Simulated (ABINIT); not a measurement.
A run of ABINIT 10.8.3 (patched build) is set up as follows.

File run.abi:

```
# Datasets: ground state, then fixed potential
ndtset 2

# Pseudopotentials
pp_dirpath "./"
pseudos "Br.LDA_PW-JTH.xml, Cr.LDA_PW-JTH.xml"

# Structure
acell 3*1.0
rprim
     7.0763988374    -3.4601924691     0.0000000000
     7.0763988374     3.4601924691     0.0000000000
    -1.3735417645     0.0000000000    12.2188670766
ntypat 2
znucl 35 24
natom 3
typat 1 1 2
xcart
     2.0955923145     0.0000000000     4.9579063463
     4.6668986855     0.0000000000     1.5080396537
     0.0000000000     0.0000000000     0.0000000000 Angstrom
chkprim 0
chksymtnons 0
tolsym 1.0e-6

# Plane-wave basis
ecut 23.0
pawecutdg 45.0

# Exchange and correlation
ixc 7

# Bands and occupations
occopt 3
tsmear 0.00183747

# Spin
nsppol 2
spinat
     0.0000000000     0.0000000000     0.0000000000
     0.0000000000     0.0000000000     0.0000000000
     0.0000000000     0.0000000000     3.0000000000

# SCF cycle
nstep 100

# Output
iomode 3
prtwf 0
prteig 0
prtebands 0
enunit 1
prtden1 1

# Dataset 1
kptopt1 1
ngkpt1 7 7 3
nshiftk1 1
shiftk1 0.0 0.0 0.0
nband1 19
tolvrs1 1.0e-9

# Dataset 2: bands along G-Y-L-I
iscf2 -2
getden2 1
nband2 25
nbdbuf2 4
tolwfr2 1.0e-11
kptopt2 -3
ndivsm2 6
prteig2 1
prtvol2 -3
kptbounds2
     0.0000000000     0.0000000000     0.0000000000
     0.5000000000     0.5000000000    -1.0000000000
     0.5000000000     0.5000000000    -0.5000000000
     0.6972530148     0.3027469852    -0.5000000000
```

Potentials or basis: JTH PAW LDA v2.0.

Run with:

```console
$ mpirun --bind-to none -np 4 abinit run.abi > log 2>&1
```

(1) Predict the net moment.

(2) Predict the band gap on the k mesh.

(3) Predict the band gap along the path.

(4) Predict the site moments.

Answers

(1) 4.00 μB per cell.

(2) 0.32 eV, indirect (least direct gap 0.53 eV).

(3) 0.56 eV, indirect (least direct gap 0.62 eV).

(4) Br -0.01; Cr +3.44 μB.

Time and hardware: the LDA band structure behind this (3 atoms in its input) needed 69 s of wall time on 4 MPI ranks of Intel Xeon 6975P-C (Granite Rapids). The host was shared, so the time is rough.
